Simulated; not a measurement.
An input and the part of its output that reports the observables at the nuclei.

The cell is a computed structure from the Materials Project (it need not be an observed phase), taken as it stands.

```yaml
crystal:
  lattice:
    - [3.3642601624, 0.0, 0.0]
    - [-1.6821300812, 2.9135347656, 0.0]
    - [0.0, 0.0, 16.785589]
  atoms:
    - { symbol: Sc, position: [0.0, 0.0, 0.501139] }
    - { symbol: Sc, position: [0.0, 0.0, 0.001139] }
    - { symbol: Al, position: [0.6666666667, 0.3333333333, 0.871786] }
    - { symbol: Al, position: [0.3333333333, 0.6666666667, 0.129979] }
    - { symbol: Al, position: [0.3333333333, 0.6666666667, 0.371786] }
    - { symbol: Al, position: [0.6666666667, 0.3333333333, 0.256681] }
    - { symbol: Al, position: [0.6666666667, 0.3333333333, 0.629979] }
    - { symbol: Al, position: [0.3333333333, 0.6666666667, 0.756681] }
    - { symbol: C, position: [0.6666666667, 0.3333333333, 0.750109] }
    - { symbol: C, position: [0.3333333333, 0.6666666667, 0.250109] }
    - { symbol: C, position: [0.3333333333, 0.6666666667, 0.91044] }
    - { symbol: C, position: [0.6666666667, 0.3333333333, 0.41044] }
    - { symbol: C, position: [0.3333333333, 0.6666666667, 0.583866] }
    - { symbol: C, position: [0.6666666667, 0.3333333333, 0.083866] }
kpoints:
  mp_grid: { grid: [9, 9, 2] }
scf:
  occupations: { method: fermi_dirac, width: 0.02 }
hamiltonian:
  xc: r2scan
  pseudopotentials: { kind: paw }
output:
  forces: true
  stress: true
  populations: true
  efg:
    quadrupole_moments_barn: { Sc: -0.22, Al: 0.1466 }
    contact_densities: true
  write_density: true
  write_potential: true
  elf: true
  volumetric_format: npy
```

```sh
dft run input.yaml --threads 1 --pin off --max-ram 2560MiB --backend cpu --events-out ev --progress --plain --runs-dir out
```

Of the output, the block on the nuclei alone is shown; the set-up, the SCF iterations, energies, forces and stress are cut. One atom of each set with nearly equal values is shown.

```
--- PAW observables at the nuclei: V_zz in 10²¹ V/m², potentials from the cell's mean, atoms counted from 1 ---
  atom   1  Sc V_zz =    -0.039353   η = 0.0000   by run symmetry: allowed   C_q = +0.2093 MHz
            electrostatic potential = -2369.382180 V   contact ρ = 48500.802354 e/Å³
  atom   3  Al V_zz =    +0.289403   η = 0.0000   by run symmetry: allowed   C_q = +1.0259 MHz
            electrostatic potential = -1231.307381 V   contact ρ = 10064.031951 e/Å³
  atom   4  Al V_zz =    -0.842048   η = 0.0000   by run symmetry: allowed   C_q = -2.9849 MHz
            electrostatic potential = -1231.092062 V   contact ρ = 10063.960710 e/Å³
  atom   6  Al V_zz =    +7.031125   η = 0.0000   by run symmetry: allowed   C_q = +24.9237 MHz
            electrostatic potential = -1231.464992 V   contact ρ = 10065.370446 e/Å³
  atom   9  C  V_zz =    +1.106463   η = 0.0000   by run symmetry: allowed
            electrostatic potential = -418.504588 V   contact ρ = 864.828487 e/Å³
  atom  11  C  V_zz =    +0.190261   η = 0.0000   by run symmetry: allowed
            electrostatic potential = -417.836794 V   contact ρ = 865.479424 e/Å³
  atom  13  C  V_zz =    +0.062985   η = 0.0000   by run symmetry: allowed
            electrostatic potential = -417.815132 V   contact ρ = 865.703397 e/Å³
```

The run took 40 s of wall time (40 s of CPU time) and 0.88 GiB at its peak, on 1 thread of Intel Xeon Platinum 8488C (Sapphire Rapids) (x86_64; 32 cores open to the job, memory cap 2.5 GiB, no GPU), a shared host with a load of 0.6 a core.

With these PAW files V_zz is typically within 2 to 3 % of all-electron values, but misses above 10 % occur on Al. With a gap of 0.4 eV on this mesh, small gradients can still move by 0.1 × 10²¹ V/m² or more as the k-mesh gets denser.
